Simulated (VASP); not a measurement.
A run of VASP 6.6.1:

The input INCAR:

```
PREC = Accurate
ENCUT = 520
EDIFF = 1E-6
ISMEAR = 0
SIGMA = 0.15
LREAL = F
LASPH = T
NELM = 100
ALGO = Normal
ISIF = 2
LWAVE = F
LCHARG = F
GGA = PS
NBANDS = 21
```

File KPOINTS:

```
Automatic mesh
0
Gamma
  16 16 16
```

Contents of POSCAR:

```
InRh
1.0
    3.0362000000      0.0000000000      0.0000000000
    0.0000000000      3.0362000000      0.0000000000
    0.0000000000      0.0000000000      3.0362000000
In Rh
1 1
Direct
    0.5000000000      0.5000000000      0.5000000000
    0.0000000000      0.0000000000      0.0000000000
```

Potentials or basis: VASP PAW PBE potentials, release 64 (In_d, Rh_pv).

The run is started by

```bash
$ cat potpaw_PBE.64/In_d/POTCAR potpaw_PBE.64/Rh_pv/POTCAR > POTCAR
$ mpirun -np 1 vasp_std > vasp.out
```

Hardware: 1 thread of Intel(R) Xeon(R) 6975P-C (Granite Rapids) (shared host).

**Question.** How long does it take, and how much memory?

**Answer.** Run time: 23 s on 1 thread of Intel(R) Xeon(R) 6975P-C (Granite Rapids), with other jobs on the host, peak memory 0.21 GiB. Counts: scf iterations 11, k points 165.
